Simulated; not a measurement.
## MgZn3 under changes of volume

One of the cells (16.480 Å³/atom); the others are scaled copies at fixed shape and fractional positions:

```
CELL_PARAMETERS angstrom
-2.05924 2.05924 3.88639
2.05924 -2.05924 3.88639
2.05924 2.05924 -3.88639
ATOMIC_POSITIONS crystal
Zn 0.75000 0.25000 0.50000
Zn 0.25000 0.75000 0.50000
Zn 0.50000 0.50000 0.00000
Mg 0.00000 0.00000 0.00000
```

The cell comes from a database or a generator and needn't be the stable form of this composition.

```yaml
Program: an electronic-structure code
Functional: PBE
Potentials_or_basis: built-in PAW
Cutoff: "420 eV (not typed: the program's choice for these potentials)"
k_mesh: 9 × 9 × 9
Occupations: fermi-dirac, width 0.05 eV
Spin: no spin polarisation
```

```csv
volume (Å³/atom),energy over the lowest point (meV/atom),pressure (GPa)
15.491,10.99,4.0
15.821,4.48,2.5
16.151,0.92,1.1
16.480,0.00,-0.1
16.810,?,?
17.139,4.82,-2.1
17.469,10.05,-2.9
```

Task: What does the run at 16.810 Å³/atom give?

Result: Energy over the lowest point 1.38 meV/atom; pressure -1.2 GPa.

Worked out: A Birch-Murnaghan fit of order 3 (a polynomial in V^(-2/3)) to the other rows has its minimum at 16.44 Å³/atom with B0 = V·E''(V) = 57 GPa and B' = 5.2 at fixed shape and positions, which overstates the stiffness. It gives 1.39 meV/atom at 16.810 Å³/atom, against the run's 1.38, and -dE/dV = -1.2 GPa, against -1.2.

Energies are extrapolated to zero smearing.

Time and hardware: 7 timed runs behind this (PBE single point; inputs of 4 atoms) took 1.1 to 1.6 s of wall time each (median 1.4 s), on 2 threads of AMD EPYC 9B45 (Zen 5). Launch command: `dft run input.yaml --threads 2 --pin off --max-ram 5120MiB --backend cpu --events-out ev --progress --plain --runs-dir out`. The hosts were shared with other jobs. The program was a development build.
